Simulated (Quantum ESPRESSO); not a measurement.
Crystal: Al2O3.

```
CELL_PARAMETERS angstrom
4.61378 0.00000 0.00000
0.00000 9.56328 0.00000
0.00000 0.00000 3.11986
ATOMIC_POSITIONS crystal
Al 0.98298 0.82457 0.00000
Al 0.01702 0.17543 0.00000
Al 0.48297 0.67543 0.50000
Al 0.51702 0.32457 0.50000
O 0.50000 0.50000 0.50000
O 0.12363 0.75305 0.50000
O 0.37637 0.25305 0.00000
O 0.62364 0.74695 0.00000
O 0.00000 0.00000 0.00000
O 0.87636 0.24695 0.50000
```

Measurements of this composition are mostly on another form, of space group No. 167.

```yaml
Program: Quantum ESPRESSO 7.5
Task: single point
Functional: PBE
Potentials_or_basis: SSSP 1.3 efficiency PBE
Cutoff: 748 eV
Density_cutoff: 5987 eV
k_mesh: 6 × 3 × 9
Occupations: fermi-dirac, width 0.05 eV
Spin: no spin polarisation
```

On this cell: pressure 0.6 GPa; largest force 0.190 eV/Å; band gap on the k mesh 3.53 eV, direct.

The same run follows on a disturbed copy (atoms moved at random, drawn with an rms of 0.05 Å):

```
CELL_PARAMETERS angstrom
4.61378 0.00000 0.00000
0.00000 9.56328 0.00000
0.00000 0.00000 3.11986
ATOMIC_POSITIONS crystal
Al 0.98535 0.82117 0.00856
Al 0.02608 0.17684 0.99332
Al 0.47141 0.67473 0.49208
Al 0.51547 0.32469 0.48458
O 0.50076 0.49596 0.50223
O 0.12932 0.75132 0.49037
O 0.37415 0.25590 0.99138
O 0.62863 0.74332 0.00436
O 0.00605 0.00131 0.98689
O 0.88235 0.24401 0.51834
```

Problem. What changes?

Solution. The energy moves by +27.1 meV/atom; pressure 1.5 GPa; largest force 2.194 eV/Å; band gap on the k mesh 3.25 eV, indirect (least direct gap 3.25 eV).

Forces on the atoms (eV/Å):
```
Al  -0.292  1.491 -0.883
Al  -0.410 -0.461  1.182
Al   1.546 -1.178  0.497
Al   0.706 -1.343  0.462
O   -0.162  2.188 -0.001
O   -0.677  0.145  0.900
O    0.392 -0.141 -0.041
O   -0.150  0.053 -0.552
O   -0.003 -1.490  0.118
O   -0.950  0.737 -1.681
```

Stress tensor (GPa, compression positive):
```
 3.94 -0.42  1.12
-0.42  1.78 -1.77
 1.12 -1.77 -1.37
```

Caveats: an odd mesh through Γ misses points on the zone boundary, where band edges often lie.

Cost: of two timed runs behind this (PBE single point; inputs of 10 atoms), the shorter needed 4.9 min of wall time and the longer 8.7 min, on one thread of Arm Neoverse V1. Launch command of the longer: `OMP_NUM_THREADS=1 pw.x -in pw.in > pw.out`. The hosts were shared, so the times are rough.
